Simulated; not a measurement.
**GeBr₂: stable or not**

The structure comes from a generated guess, relaxed at this level; another structure or a mixture of phases may lie lower.

All numbers below come from DFT PBE, scalar-relativistic, plane waves, PAW. Settings of the last relaxation (3-atom cell): 420 eV, 10×10×8 k points, Gaussian smearing of 0.01 eV, no spin polarisation.

```yaml
crystal:
  lattice:
    - [4.11925, 0.00000, 0.00000]
    - [0.00000, 4.11925, 0.00000]
    - [0.00000, 0.00000, 5.36295]
  atoms:
    - { symbol: Ge, position: [0.50000, 0.50000, 0.50000] }
    - { symbol: Br, position: [0.00000, 0.00000, 0.50000] }
    - { symbol: Br, position: [0.50000, 0.50000, 0.00000] }
```

The zero of energy is the elements' standard structures at the same level; no fitted shifts are applied. The references include crystalline Br.

**Question.** These tests were run: energy against the elements; phonons on a 2×2×1 q mesh. What do they show?

**Answer.**

```
                       test                             result
energy against the elements                     −0.449 eV/atom
  phonons on a 2×2×1 q mesh  imaginary modes down to 163i cm⁻¹
```

It fails one test: phonons on a 2×2×1 q mesh. So it isn't even a local minimum.

The reference form of Br is held partly by dispersion forces, which this level lacks. The run for the phonons used a 10×10×8 k mesh. Another cell of GeBr2 relaxed alike, in P4_2/mnm (a Materials Project cell), lies 94 meV/atom lower, so this cell isn't the stable form at this level.

Wall times, where recorded: PBE single point (3 atoms), 4 s; PBE cell relaxation (4 runs, 3 to 6 atoms), 3.6 s to 2.3 min each; PBE phonon run, 8.3 min. They ran on one thread of Intel Xeon at 2.7 GHz. Launch command: `dft run input.yaml --threads 1 --pin off --max-ram 2560MiB --backend cpu --events-out ev --progress --plain --runs-dir out`. Each time covers all that its run computed. The hosts were shared with other jobs. The program was a development build.
